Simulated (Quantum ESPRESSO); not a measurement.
Zr in Quantum ESPRESSO: the effect of functional

The system is Zr.

```xyz
1
Lattice="-1.8100 1.8100 1.8100 1.8100 -1.8100 1.8100 1.8100 1.8100 -1.8100" Properties=species:S:1:pos:R:3 pbc="T T T"
Zr    0.0000    0.0000    0.0000
```

This isn't the form of Zr at room conditions, which is hcp.

Alike in all runs:

```yaml
Program: Quantum ESPRESSO 7.5
Task: phonons
Cutoff: 612 eV
Density_cutoff: 4898 eV
k_mesh: 8 × 8 × 8
Occupations: cold, width 0.2 eV
Spin: no spin polarisation
```

Each run relaxes the cell or the atoms first.

Task: One run gave: relaxed volume 21.27 Å³/atom. Which functional did it use?
A. PBEsol
B. LDA
C. WC
D. AM05
E. PBE

Result: B.

| functional | potentials or basis | relaxed volume (Å³/atom) |
| --- | --- | --- |
| LDA | GBRV 1.5 LDA | 21.27 |
| PBE | GBRV 1.5 PBE | 22.92 |
| PBEsol | GBRV 1.5 PBEsol | 21.96 |
| RPBE | GBRV 1.5 PBE | 23.50 |
| AM05 | GBRV 1.5 PBE | 22.04 |
| WC | GBRV 1.5 PBE | 22.04 |
| vdW-DF-cx | GBRV 1.5 PBE | 22.01 |

Caveats: the mesh is thin for the phonons of a metal; some modes are imaginary (some runs); the potentials were made for another functional, which shifts forces and pressure (some runs).

Wall-clock times: WC phonon run, 67 s; RPBE phonon run, 68 s; PBE phonon run, 69 s; LDA phonon run, 69 s; PBEsol phonon run, 70 s; AM05 phonon run, 72 s; vdW-DF-cx phonon run, 5.4 min. They ran on one thread of Arm Neoverse V1. This isn't a like-for-like benchmark. The hosts were shared, so the times are rough.
